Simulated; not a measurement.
## ¹⁷O NMR of the central transition in CrHgO4

Cell: a computed structure from the Materials Project (it need not be an observed phase), atoms as given.

Space group P2_1/c (No. 14); a = 5.5323, b = 8.4704, c = 8.8265 Å, β = 124.41°.

```csv
site,Wyckoff,site symmetry,x,y,z
Cr,4e,1,0.3914,0.3109,0.1616
Hg,4e,1,0.9107,0.4611,0.6641
O9,4e,1,0.7258,0.2791,0.2208
O13,4e,1,0.2313,0.4333,0.9917
O17,4e,1,0.2030,0.3602,0.6027
O21,4e,1,0.4080,0.1138,0.8433
```

One atom of each set is listed.

The numbers come from a DFT calculation (r2SCAN, plane waves and PAW, scalar-relativistic, 500 eV cutoff, Γ-centred 5×3×4 k-points, Fermi–Dirac smearing 0.02 eV).

¹⁷O has I = 5/2 and Q = -25.58 mb (Pyykkö 2018); at 23.5 T its Larmor frequency is ν₀ = 135.7 MHz. Only the quadrupole interaction is simulated: positions count from each site's isotropic chemical shift, and J coupling is left out, as are shift anisotropy and dipolar coupling, which fast spinning averages.

Task: Give C_Q, η, the quadrupolar product P_Q = |C_Q|(1 + η²/3)^½, the second-order isotropic shift and the breadth of the pattern (fast magic-angle spinning) for each O site.

Result: 

```csv
site,first shell,C_Q (MHz),η,P_Q (MHz),δ_QIS (ppm),breadth (kHz)
O9,1 Cr at 1.64 Å; also 2 Hg at 2.45–2.76 Å,2.96,0.59,3.13,-3.19,1.00
O13,1 Cr at 1.61 Å; also 1 Hg at 2.40 Å,-2.49,0.97,2.85,-2.65,0.792
O17,"1 Cr at 1.69 Å, 1 Hg at 2.15 Å, angle 133°; also 1 Hg at 2.56 Å",-4.30,0.88,4.81,-7.55,2.30
O21,"1 Cr at 1.68 Å, 1 Hg at 2.16 Å, angle 127°; also 1 Hg at 2.69 Å",-3.42,0.54,3.58,-4.18,1.32
```

δ_QIS = −(ν_Q²/30ν₀²)[I(I+1) − 3/4](1 + η²/3) × 10⁶ ppm with ν_Q = 3|C_Q|/[2I(2I−1)]; it falls as 1/B₀² in ppm, and the breadth as 1/B₀ in kHz.

At O21 V_zz runs parallel to the line that joins its two neighbours (within 6°).

The largest force is 0.5 eV/Å, so the atoms aren't at the calculated equilibrium and relaxing them would move these values. Without spin–orbit coupling the gradients at and beside Hg can be off by some per cent, at some sites by more.

The run took 2.8 min of wall time (2.8 min of CPU time) and 2 GiB at its peak, on 1 thread of Intel Xeon Platinum 8488C (Sapphire Rapids) (x86_64; 2 cores open to the job, memory cap 3.0 GiB, no GPU), a shared host with a load of 0.4 a core.
